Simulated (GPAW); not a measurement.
The system is ZnPt.

```xyz
2
Lattice="2.8640 0.0000 0.0000 0.0000 2.8640 0.0000 0.0000 0.0000 3.5100" Properties=species:S:1:pos:R:3 pbc="T T T"
Pt    0.0000    0.0000    0.0000
Zn    1.4320    1.4320    1.7550
```

```yaml
Program: GPAW 26.7.0
Task: single point
Functional: PBE
Potentials_or_basis: GPAW PAW data sets (gpaw-data 1.2.1)
Cutoff: 600 eV
Basis: pw
k_mesh: 9 × 9 × 8
Occupations: fermi-dirac, width 0.05 eV
Spin: no spin polarisation
```

On this cell: pressure 2.3 GPa; largest force under 0.003 eV/Å; band gap on the k mesh none (metal or under the smearing width).

The same run follows on a disturbed copy (atoms moved at random, drawn with an rms of 0.05 Å):

```xyz
2
Lattice="2.8640 0.0000 0.0000 0.0000 2.8640 0.0000 0.0000 0.0000 3.5100" Properties=species:S:1:pos:R:3 pbc="T T T"
Pt   -0.0477    0.0215   -0.0222
Zn    1.3796    1.3924    1.7483
```

**Question.** What changes?

**Answer.** The energy (extrapolated to zero smearing) moves by +4.4 meV/atom; pressure 2.5 GPa; largest force 0.283 eV/Å; band gap on the k mesh none (metal or under the smearing width).

Forces on the atoms (eV/Å):
```
Pt  -0.020 -0.259  0.111
Zn   0.020  0.259 -0.111
```

Stress tensor (GPa, compression positive):
```
 2.93  0.02 -0.01
 0.02  2.77 -0.14
-0.01 -0.14  1.94
```

Run times: of two timed runs behind this (PBE single point; inputs of 2 atoms), the shorter took 40 s of wall time and the longer 2.6 min, on one thread of Arm Neoverse V1. The hosts were shared with other jobs.
